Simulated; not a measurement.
The system is SbPd.

```
CELL_PARAMETERS angstrom
4.07530 0.00000 0.00000
-2.03765 3.52931 0.00000
0.00000 0.00000 5.59100
ATOMIC_POSITIONS crystal
Sb 0.66667 0.33333 0.75000
Sb 0.33333 0.66667 0.25000
Pd 0.00000 0.00000 0.50000
Pd 0.00000 0.00000 0.00000
```

Base run:

```yaml
Program: an electronic-structure code
Functional: PBEsol
Potentials_or_basis: all-electron LAPW, scalar-relativistic
Cutoff: 250 eV (chosen from the basis error)
Basis_error_allowed: 0.002 eV/atom
k_mesh: 8 × 8 × 5
Occupations: fermi-dirac, width 0.05 eV
Spin: no spin polarisation
```

Its results: pressure 0.5 GPa.

Q: The run is repeated on the same cell with these changes: functional from PBEsol to LDA. What comes out?

A: Pressure -2.4 GPa.

LDA binds more tightly than PBEsol, so the same cell stands under less pressure.

Wall times with 4 atoms in the input: LDA band structure, 21 s; PBEsol band structure, 22 s. They ran on 2 threads of AMD EPYC 7R13 (Zen 3). Each time covers all that its run computed. The hosts were shared, so the times are rough. The program was a development build.
